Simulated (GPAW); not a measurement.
A run of GPAW 26.7.0 is set up as follows.

File run.py:

```python
from ase import Atoms
from ase.dft.bandgap import bandgap
from ase.io import write
from ase.units import GPa
from gpaw import GPAW, PW

atoms = Atoms(['I', 'I', 'Cu', 'Cu'],
              cell=[[4.31, 0.0, 0.0],
                    [-2.155, 3.7325694903, 0.0],
                    [0.0, 0.0, 7.09]],
              scaled_positions=[[0.6666666667, 0.3333333333, 0.885],
                                [0.3333333333, 0.6666666667, 0.385],
                                [0.6666666667, 0.3333333333, 0.5],
                                [0.3333333333, 0.6666666667, 0.0]],
              pbc=True)

calc = GPAW(mode=PW(600),
            xc='MGGA_X_R2SCAN+MGGA_C_R2SCAN',
            kpts={'size': (6, 6, 3), 'gamma': True},
            occupations={'name': 'fermi-dirac', 'width': 0.05},
            nbands=34,
            convergence={'density': 1e-05, 'energy': 1e-05},
            maxiter=150,
            txt='gpaw.txt')
atoms.calc = calc
energy = atoms.get_potential_energy()
forces = atoms.get_forces()
stress = atoms.get_stress()
calc.write('gs.gpw')
write('result.traj', atoms)
print(f'Energy: {energy:.6f} eV')
print('Forces (eV/A):')
print(forces.round(4))
print('Stress (GPa):', (stress / GPa).round(3))
print('Fermi level:', round(calc.get_fermi_level(), 4), 'eV')
print(f'Gap: {bandgap(calc)[0]:.4f} eV, direct: {bandgap(calc, direct=True)[0]:.4f} eV')

path = atoms.cell.bandpath('GMKGALHA,LM,KH', npoints=60, eps=1e-4)
bs_calc = calc.fixed_density(kpts=path, symmetry='off', nbands=55,
                             convergence={'bands': 'CBM+6.0', 'eigenstates': 1e-6}, txt='bands.txt')
bs = bs_calc.band_structure()
bs.write('bs.json')
print(f'Gap on the path: {bandgap(bs_calc)[0]:.4f} eV')
```

Potentials or basis: GPAW PAW data sets (gpaw-data 1.2.1), pw.

Launch:

```sh
$ OMP_NUM_THREADS=1 python run.py
```

Q: Estimate the pressure.

A: -1.0 GPa.

Q: Predict the band gap along the path.

A: 1.58 eV, direct.

Q: Predict the largest force.

A: 0.164 eV/Å.

Forces in eV/Å, atoms in the order of the input:
```
I    0.000  0.000 -0.164
I    0.000  0.000 -0.164
Cu   0.000  0.000  0.163
Cu   0.000  0.000  0.163
```

Caveat: with these Cu and Au data sets, volumes or pressures lay over 1.5 % or 2 GPa off other programs in two to four cells of ten; the PAW data sets were made with another functional, which shifts forces and pressure a little; spin-orbit coupling is left out, which moves the levels of the heavy elements. r2SCAN opens gaps a little over a GGA but as a rule still falls short of measured ones.

Timing: a run of the r2SCAN band structure behind this (4 atoms in its input) took 15 min of wall time on one thread of AMD EPYC 7571. The host was shared with other jobs, which can slow a run.
